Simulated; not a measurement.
Bulk crystal (Hf$_{3}$N$_{2}$) after relaxation:

```cif
data_structure
_symmetry_space_group_name_H-M 'R-3m:H'
_symmetry_Int_Tables_number 166
_cell_length_a 3.2255
_cell_length_b 3.2255
_cell_length_c 23.3869
_cell_angle_alpha 90.000
_cell_angle_beta 90.000
_cell_angle_gamma 120.000
_cell_volume 210.72
loop_
_atom_site_label
_atom_site_type_symbol
_atom_site_symmetry_multiplicity
_atom_site_Wyckoff_symbol
_atom_site_fract_x
_atom_site_fract_y
_atom_site_fract_z
_atom_site_occupancy
Hf1 Hf 6 c 0.00000 0.00000 0.77929 1
Hf2 Hf 3 a 0.00000 0.00000 0.00000 1
N1 N 6 c 0.66667 0.33333 0.94483 1
```

Miller indices refer to the conventional cell of R-3m (No. 166), a = 3.226 Å, b = 3.226 Å, c = 23.387 Å, α = 90.00°, β = 90.00°, γ = 120.00°.

Consider the (001) slab of 8 planes, 10.4 Å thick with 15 Å of vacuum as cut; outer planes N (top) and N (bottom), all atoms relaxed.

Theory: DFT PBE, scalar-relativistic, plane waves, PAW. Cutoff 420 eV; k points 12×12×1 on the computed 8-atom cell (Γ-centred); Gaussian smearing, width 0.10 eV; no spin polarisation. A dipole correction removes the field between periodic images along c.

The slab isn't stoichiometric (HfN), so its surface energy depends on the chemical potentials; it is given with the excess atoms taken from the element's standard state, a limit at which the compound may itself be unstable, so the figure can be too low. The slab's middle planes relax by over 3 % too, so it holds no bulk-like region.

Task: Give the surface energy with the excess atoms taken from the elements.

Result: -0.19 J/m².

Task: Predict the work function.

Result: 6.00 eV.

Task: The top two planes lie 1.290 Å apart in the bulk. How does relaxation change this?

Result: The spacing becomes 0.779 Å (-39.6 %).

Spin-orbit coupling is left out, which matters for the bands of heavy elements.

Run times: 6 of the runs behind this (inputs of 2 to 8 atoms) needed 4 s to 2.3 min of wall time each (median 16 s), on 1 to 2 threads of AMD EPYC 7R43 (Zen 3) or AMD EPYC 9R45 (Zen 5), where recorded. Of these: PBE single point (2 runs, 5 to 8 atoms), 13 to 16 s each on one thread; PBE relaxation (8 atoms), 1.9 min on one thread; PBE cell relaxation (5 atoms), 2.3 min on 2 threads. This isn't a like-for-like benchmark. Some hosts were shared, and the program was a development build.
